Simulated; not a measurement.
A series in volume scale on TiRu

All results are calculated. Periodic Kohn-Sham DFT of a crystal at fixed atoms, scaled to volume_scale times the given cell; pressure positive in compression, energy less spherical unpolarised free atoms, largest_vzz the field gradient of largest size among the nuclei.

The cell before it is scaled or strained (space group Pm-3m, No. 221):
```
CELL_PARAMETERS angstrom
3.06700 0.00000 0.00000
0.00000 3.06700 0.00000
0.00000 0.00000 3.06700
ATOMIC_POSITIONS crystal
Ti 0.50000 0.50000 0.50000
Ru 0.00000 0.00000 0.00000
```

Settings of every row: method frozen-core PAW; functional PBEsol; relativity scalar; k mesh 12x12x12; filling fermi-dirac; smearing width 0.05 eV; wave cutoff 420 eV; paw set soft_2.

Atom start moment: 0 on all atoms.

Limits: PAW files made with PBE.

```csv
row,volume scale,V (Å³/atom),pressure (GPa)
1,0.94,13.559,?
2,0.96,13.848,4.965
3,0.98,14.136,-0.062
4,0.99,14.281,-2.383
5,1,14.425,-4.584
6,1.01,14.569,-6.669
7,1.02,14.713,-8.647
8,1.04,15.002,-12.294
9,1.06,15.29,-15.563
```

Question: what pressure should row 1 give?

Worked fit of pressure. Take u = (V_r/V)^(2/3) − 1 with V_r = 14.497 Å³ an atom, which is twice the finite (Eulerian) strain; such expansions in the strain, on which the Birch-Murnaghan equation of state is built, carry the rest volume and the bulk modulus. The shown rows have u = 0.031, 0.01695, 0.01006, 0.00332, -0.0033, -0.00981, -0.02257, -0.03488. Least squares give pressure = −5.6405 + 314.856 × u + 874.57 × u² GPa; a straight line predicts inner rows, each left out in turn, worse (root mean square 0.28 against 0.0067 GPa). The rows lie off it by 0.005, -0.010, 0.002, 0.002, 0.001, -0.002, 0.007, -0.004 (root mean square 0.005 GPa). The pressure vanishes at u = 0.0171, or V = 14.13 Å³ an atom, and there the bulk modulus at fixed shape and fractions is B = −V dP/dV = (2/3)(1 + u) dP/du = 234 GPa. The withheld row has u = 0.0456, so the fit gives −5.6405 + 314.856 × (0.0456) + 874.57 × (0.0456)² = 10.535 GPa.

The calculation gave 10.55 GPa. The fit lies 0.015 GPa (0.057 % of the column's range) below it; its largest miss of a shown row is 0.010 GPa. This row lies beyond the range of the fit.

Run times: 9 timed runs behind this (inputs of 2 atoms) needed 4.2 to 5.5 s of wall time each (median 5 s), on one thread of Arm Neoverse V1 or Arm Neoverse V2. Launch command of the longest: `dft run input.yaml --threads 1 --pin off --max-ram 2048MiB --backend cpu --events-out ev --progress --plain --runs-dir out`. The hosts were shared, so the times are rough. The program was a development build.
